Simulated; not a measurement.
Crystal: Hf2AlSi.

```
Hf Si Al
1.0
     3.82768    0.00000    0.00000
     0.00000    1.89009    5.04267
     0.00000   -1.89009    5.04267
Hf Si Al
2 1 1
Direct
  0.00000 0.14667 0.14667
  0.50000 0.85382 0.85382
  0.00000 0.42117 0.42117
  0.50000 0.57834 0.57834
```

The cell comes from a database or a generator and needn't be the stable form of this composition.

| Quantity | Value |
| --- | --- |
| Program | unnamed code |
| Task | single point |
| Functional | PBEsol |
| Potentials or basis | all-electron LAPW, scalar-relativistic |
| Cutoff | 215 eV (chosen from the basis error) |
| Basis error allowed | 0.001 eV/atom |
| k mesh | 7 × 8 × 8 |
| Occupations | fermi-dirac, width 0.05 eV |
| Spin | no spin polarisation |

On this cell: pressure -4.0 GPa; largest force 0.095 eV/Å; band gap on the k mesh none (metal or under the smearing width).

The same run follows on a disturbed copy (atoms moved at random, drawn with an rms of 0.05 Å):

```xyz
4
Lattice="3.8277 0.0000 0.0000 0.0000 1.8901 5.0427 0.0000 -1.8901 5.0427" Properties=species:S:1:pos:R:3 pbc="T T T"
Hf   -0.0013    0.0114    1.4730
Hf    1.9225    0.0007    8.6401
Si   -0.0105   -0.0405    4.2826
Al    1.9482   -0.0070    5.8127
```

Question: What does the disturbed cell give?

Answer: The energy (extrapolated to zero smearing) moves by +11.1 meV/atom; pressure -3.7 GPa; largest force 0.792 eV/Å; band gap on the k mesh none (metal or under the smearing width).

Forces on the atoms (eV/Å):
```
Hf   0.251 -0.251  0.333
Hf  -0.099 -0.238 -0.380
Si   0.376  0.335 -0.522
Al  -0.528  0.154  0.569
```

Stress tensor (GPa, compression positive):
```
-3.03 -0.01 -0.31
-0.01 -3.88 -0.04
-0.31 -0.04 -4.15
```

Timing: of two timed runs behind this (PBEsol single point; inputs of 4 atoms), the shorter needed 1.9 min of wall time and the longer 3.8 min, on 2 threads of AMD EPYC 7R43 (Zen 3). Launch command: `dft run input.yaml --threads 2 --pin off --max-ram 8192MiB --backend cpu --events-out ev --progress --plain --runs-dir out`. The hosts were shared, and the program was a development build.
